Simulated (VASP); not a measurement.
# PbI2 (P-3m1) in VASP: electric field gradients with r2SCAN

Aim: the electric field gradients of PbI2 with r2SCAN.

Program: VASP 6.6.1. These are calculated values, not measurements. Logs are shortened: lines on timing, memory, paths and dates and some standing lists are left out, and cuts for length are marked.

### 1 The cell of the first run

Symmetry: P-3m1, No. 164, trigonal system. Conventional cell: a = 4.555 Å, b = 4.555 Å, c = 6.977 Å, α = 90.00°, β = 90.00°, γ = 120.00°. Pb (site symmetry -3m) has 6 I at 3.23 Å within 4.3 Å. I (site symmetry 3m) has 3 Pb at 3.23 Å and 3 I at 4.16 Å within 4.3 Å.

### 2 Electric field gradients, r2SCAN

Input file POSCAR:

```
PbI2
1.0
    4.5550000000      0.0000000000      0.0000000000
   -2.2775000000      3.9447457142      0.0000000000
    0.0000000000      0.0000000000      6.9770000000
Pb I
1 2
Direct
    0.0000000000      0.0000000000      0.0000000000
    0.6666666667      0.3333333333      0.7310020475
    0.3333333333      0.6666666667      0.2689979525
```

Input file INCAR.step1:

```
ALGO = Normal
EDIFF = 1E-4
ENCUT = 520
GGA = PE
ISMEAR = 0
LASPH = T
LCHARG = F
LREAL = F
LWAVE = T
NBANDS = 21
NELM = 100
PREC = Accurate
SIGMA = 0.01
```

Input file INCAR.step2:

```
ALGO = Normal
EDIFF = 1E-8
ENCUT = 520
ISIF = 2
ISMEAR = 0
ISTART = 1
LASPH = T
LCHARG = F
LEFG = T
LMIXTAU = T
LREAL = F
LWAVE = F
METAGGA = R2SCAN
NBANDS = 21
NELM = 100
PREC = Accurate
SIGMA = 0.01
```

Input file KPOINTS:

```
k-points
0
Gamma
  6 6 4
```

Potentials or basis: VASP PAW PBE potentials, release 64 (Pb_d, I).

Run with:

```console
> cat potpaw_PBE.64/Pb_d/POTCAR potpaw_PBE.64/I/POTCAR > POTCAR
> cp INCAR.step1 INCAR
> mpirun -np 1 vasp_std > vasp.out
> cp INCAR.step2 INCAR
> mpirun -np 1 vasp_std > vasp.out
```

OUTCAR:

```text
EDIFF = 1E-8
   ENCUT = 520
   ISIF = 2
   ISMEAR = 0
   ISTART = 1
   LASPH = T
   LREAL = F
   METAGGA = R2SCAN
   NELM = 100
   PREC = Accurate

 ion  position               nearest neighbor table
   1  0.000  0.000  0.000-   2 3.23   3 3.23   3 3.23   2 3.23   2 3.23   3 3.23
   2  0.667  0.333  0.731-   1 3.23   1 3.23   1 3.23
   3  0.333  0.667  0.269-   1 3.23   1 3.23   1 3.23

  LATTYP: Found a hexagonal cell.
 ALAT       =     4.5550000000
 C/A-ratio  =     1.5317233809

  Lattice vectors:

 A1 = (   4.5550000000,   0.0000000000,   0.0000000000)
 A2 = (  -2.2775000000,   3.9447457142,   0.0000000000)
 A3 = (   0.0000000000,   0.0000000000,   6.9770000000)

Analysis of symmetry for initial positions (statically):
=====================================================================
 Subroutine PRICEL returns:
 Original cell was already a primitive cell.

 Routine SETGRP: Setting up the symmetry group for a
 hexagonal supercell.

 Subroutine GETGRP returns: Found 12 space group operations
 (whereof 12 operations were pure point group operations)
 out of a pool of 24 trial point group operations.

The static configuration has the point symmetry D_3d.

Analysis of symmetry for dynamics (positions and initial velocities):
=====================================================================
 Subroutine PRICEL returns:
 Original cell was already a primitive cell.

 Routine SETGRP: Setting up the symmetry group for a
 hexagonal supercell.

 Subroutine GETGRP returns: Found 12 space group operations
 (whereof 12 operations were pure point group operations)
 out of a pool of 24 trial point group operations.

The dynamic configuration has the point symmetry D_3d.

 Subroutine INISYM returns: Found 12 space group operations
 (whereof 12 operations are pure point group operations),
 and found     1 'primitive' translations

----------------------------------------------------------------------------------------

                                     Primitive cell

  volume of cell :     125.3649

  direct lattice vectors                    reciprocal lattice vectors
     4.555000000  0.000000000  0.000000000     0.219538968  0.126750882  0.000000000
    -2.277500000  3.944745714  0.000000000     0.000000000  0.253501765  0.000000000
     0.000000000  0.000000000  6.977000000     0.000000000  0.000000000  0.143328078

  length of vectors
     4.555000000  4.555000000  6.977000000     0.253501765  0.253501765  0.143328078

  position of ions in fractional coordinates (direct lattice)
     0.000000000  0.000000000  0.000000000
     0.666666667  0.333333333  0.731002047
     0.333333333  0.666666667  0.268997953

  ion indices of the primitive-cell ions
   primitive index   ion index
                 1           1
                 2           2
                 3           3

----------------------------------------------------------------------------------------

 KPOINTS: k-points

Automatic generation of k-mesh.
 Grid dimensions read from file:
 generate k-points for:    6    6    4

 Generating k-lattice:

  Cartesian coordinates                     Fractional coordinates (reciprocal lattice)
     0.036589828  0.021125147  0.000000000     0.166666667  0.000000000  0.000000000
     0.000000000  0.042250294  0.000000000     0.000000000  0.166666667  0.000000000
     0.000000000  0.000000000  0.035832019     0.000000000  0.000000000  0.250000000

  Length of vectors
     0.042250294  0.042250294  0.035832019

  Shift w.r.t. Gamma in fractional coordinates (k-lattice)
     0.000000000  0.000000000  0.000000000

 Subroutine IBZKPT returns following result:
 ===========================================

 Found     24 irreducible k-points:

 Following reciprocal coordinates:
            Coordinates               Weight
  0.000000  0.000000  0.000000      1.000000
  0.166667 -0.000000  0.000000      6.000000
  0.333333 -0.000000  0.000000      6.000000
  0.500000 -0.000000  0.000000      3.000000
  0.166667  0.166667  0.000000      6.000000
  0.333333  0.166667  0.000000     12.000000
[... 16 lines left out ...]
  0.333333  0.166667  0.500000     12.000000
  0.333333  0.333333  0.500000      2.000000
   k-points           NKPTS =     24   k-points in BZ     NKDIM =     24   number of bands    NBANDS=     21
   number of dos      NEDOS =    301   number of ions     NIONS =      3
   total plane-waves  NPLWV =  69984
   dimension x,y,z NGX =    36 NGY =   36 NGZ =   54
   dimension x,y,z NGXF=    72 NGYF=   72 NGZF=  108
   ions per type =               1   2
   NGX,Y,Z   is equivalent  to a cutoff of  13.14, 13.14, 12.87 a.u.
   NGXF,Y,Z  is equivalent  to a cutoff of  26.28, 26.28, 25.73 a.u.
 SYSTEM =  unknown system
   PREC   = accura    normal or accurate (medium, high low for compatibility)
   ISTART =      1    job   : 0-new  1-cont  2-samecut
   ICHARG =      0    charge: 1-file 2-atom 10-const
   ISPIN  =      1    spin polarized calculation?
   LNONCOLLINEAR =      F non collinear calculations
   LSORBIT =      F    spin-orbit coupling
   LASPH  =      T    aspherical Exc in radial PAW
   ENCUT  =  520.0 eV  38.22 Ry    6.18 a.u.   8.47  8.47 12.97*2*pi/ulx,y,z
   NELM   =    100;   NELMIN=  2; NELMDL=  0     # of ELM steps
   EDIFF  = 0.1E-07   stopping-criterion for ELM
   LREAL  =      F    real-space projection
   EDIFFG = 0.1E-06   stopping-criterion for IOM
   NSW    =      0    number of steps for IOM
   IBRION =     -1    ionic relax: 0-MD 1-quasi-New 2-CG
   NFREE  =      0    steps in history (QN), initial steepest desc. (CG)
   ISIF   =      2    stress and relaxation
   ISYM   =      2    0-nonsym 1-usesym 2-fastsym
   POTIM  = 0.5000    time-step for ionic-motion
   TEBEG  =    0.0;   TEEND  =   0.0 temperature during run
   PSTRESS=    0.0 pullay stress
   NELECT =      28.0000    total number of electrons
   NUPDOWN=      -1.0000    fix difference up-down
   EMIN   =  10.00;   EMAX   =-10.00  energy-range for DOS
   EFERMI =   0.00;   METHOD = LEGACY
   ISMEAR =     0;   SIGMA  =   0.01  broadening in eV -4-tet -1-fermi 0-gaus
   EFERMI_NEDOS =   21; number of points for ismear=-14 and -15
   IALGO  =     38    algorithm
   IMIX   =      4    mixing-type and parameters
     AMIX     =   0.40;   BMIX     =  1.00
     AMIX_MAG =   1.60;   BMIX_MAG =  1.00
  volume/ion in A,a.u.               =      41.79       282.00
  Fermi-wavevector in a.u.,A,eV,Ry     =   0.993273  1.877015 13.423400  0.986592
  Thomas-Fermi vector in A             =   2.125144
   LORBIT       =      0    0 simple, 1 ext, 2 COOP (PROOUT), +10 PAW based schemes
   METAGGA = R2SCAN    functional components
   LHFCALC =     F    Hartree Fock is set to
   AEXX    =    0.0000 exact exchange contribution
   IVDW    =     0    specifies the selected vdW correction
   LEPSILON=     F    determine dielectric tensor
   LRPA    =     F    only Hartree local field effects (RPA)
 non-spin polarized calculation
 Gauss-broadening in eV      SIGMA  =   0.01
  energy-cutoff  :      520.00
  volume of cell :      125.36
 maximum number of plane-waves:      3422
 NGX is ok and might be reduce to    36
   NGX = 17   NGY = 17   NGZ = 25

 number of electron      27.9999999 magnetization

 Free energy of the ion-electron system (eV)
  ---------------------------------------------------
  ext. energy  EPLUGINS =         0.00000000
  ---------------------------------------------------
  free energy    TOTEN  =      -107.66475171 eV

  energy without entropy =     -107.66475171  energy(sigma->0) =     -107.66475171

 E-fermi :   2.5260     XC(G=0):  -8.5814

 val. band max:        2.4772390662   @ k =   0.0000   0.0000   0.5000
 cond. band min:       5.0644707946   @ k =   0.0000   0.0000   0.5000
 fundamental gap:      2.5872317284
 Fermi energy:         2.5260399233

 k-point     1 :       0.0000    0.0000    0.0000
  band No.  band energies     occupation
      1     -14.2847      2.00000
      2     -14.2847      2.00000
      3     -14.2668      2.00000
      4     -14.2606      2.00000
      5     -14.2606      2.00000
      6     -10.1805      2.00000
[... 13 lines left out ...]
     20      10.6915      0.00000
     21      10.8793      0.00000
[... 529 lines left out ...]
 k-point    24 :       0.3333    0.3333    0.5000
  band No.  band energies     occupation
      1     -14.3043      2.00000
      2     -14.3043      2.00000
      3     -14.2583      2.00000
      4     -14.2583      2.00000
      5     -14.2535      2.00000
      6      -9.3123      2.00000
[... 13 lines left out ...]
     20      10.6291      0.00000
     21      11.1333      0.00000

------------------------ aborting loop because EDIFF is reached ----------------------------------------

  FORCE on cell =-STRESS in cart. coord.  units (eV):
  Direction    XX          YY          ZZ          XY          YZ          ZX
  --------------------------------------------------------------------------------------
  -------------------------------------------------------------------------------------
  Total        0.7161935      0.7161935      0.7578273      0.0000000      0.0000000      0.0000000
  in kB        9.1530290      9.1530290      9.6851128      0.0000000      0.0000000      0.0000000
  external PRESSURE =       9.3303903 kB  Pullay stress =       0.0000000 kB

 VOLUME and BASIS-vectors are now :
 -----------------------------------------------------------------------------
  energy-cutoff  :      520.00
  volume of cell :      125.36
      direct lattice vectors                 reciprocal lattice vectors
     4.555000000  0.000000000  0.000000000     0.219538968  0.126750882  0.000000000
    -2.277500000  3.944745714  0.000000000     0.000000000  0.253501765  0.000000000
     0.000000000  0.000000000  6.977000000     0.000000000  0.000000000  0.143328078

 POSITION                                       TOTAL-FORCE (eV/Angst)
 -----------------------------------------------------------------------------------
      0.00000      0.00000      0.00000         0.000000      0.000000      0.000000
      2.27750      1.31492      5.10020         0.000000      0.000000     -0.000270
     -0.00000      2.62983      1.87680        -0.000000      0.000000      0.000270
 -----------------------------------------------------------------------------------
    total drift:                               -0.000000     -0.000000     -0.000000

  FREE ENERGIE OF THE ION-ELECTRON SYSTEM (eV)
  ---------------------------------------------------
  free  energy   TOTEN  =      -107.6647517100 eV

  energy  without entropy=     -107.6647517100  energy(sigma->0) =     -107.66475171

 Electric field gradients (V/A^2)
---------------------------------------------------------------------
 ion       V_xx      V_yy      V_zz      V_xy      V_xz      V_yz
---------------------------------------------------------------------
   1      -8.799    -8.800    17.599    -0.001     0.000    -0.000
   2      -4.876    -4.876     9.753     0.000     0.000    -0.000
   3      -4.876    -4.876     9.753     0.000     0.000    -0.000
---------------------------------------------------------------------

 Electric field gradients after diagonalization (V/A^2)
 (convention: |V_zz| > |V_xx| > |V_yy|)
----------------------------------------------------------------------
 ion       V_xx      V_yy      V_zz     asymmetry (V_yy - V_xx)/ V_zz
----------------------------------------------------------------------
   1      -8.801    -8.798    17.599       0.000
   2      -4.877    -4.876     9.753       0.000
   3      -4.877    -4.876     9.753       0.000
----------------------------------------------------------------------

           NMR quadrupolar parameters

 Cq : quadrupolar parameter    Cq=e*Q*V_zz/h
 eta: asymmetry parameters     (V_yy - V_xx)/ V_zz
 Q  : nuclear electric quadrupole moment in mb (millibarn)
----------------------------------------------------------------------
 ion       Cq(MHz)       eta       Q (mb)
----------------------------------------------------------------------
   1       0.043       0.000       1.000
   2       0.024       0.000       1.000
   3       0.024       0.000       1.000
----------------------------------------------------------------------
```

It took 8 min on 1 thread of Intel Xeon 8259CL, shared host; peak memory 0.31 GiB.

What came out:

| Property | Result |
| --- | --- |
| Free energy | -107.6648 eV |
| Pressure | 0.9 GPa |
| Band gap on the k mesh | 2.59 eV, direct |

Electric field gradients, principal values (V/Å²):
| atom | least | middle | greatest (by size) |
| --- | --- | --- | --- |
| 1 Pb | -8.798 | -8.801 | 17.599 |
| 2 I | -4.876 | -4.877 | 9.753 |
| 3 I | -4.876 | -4.877 | 9.753 |

Caveat: without QUAD_EFG the Cq values of the log hold for a quadrupole moment of 1 mb, not for the nuclei; the PAW data sets were made with another functional, which shifts forces and pressure a little; spin-orbit coupling is left out, which moves the levels of the heavy elements. r2SCAN opens gaps a little over a GGA but as a rule still falls short of measured ones.
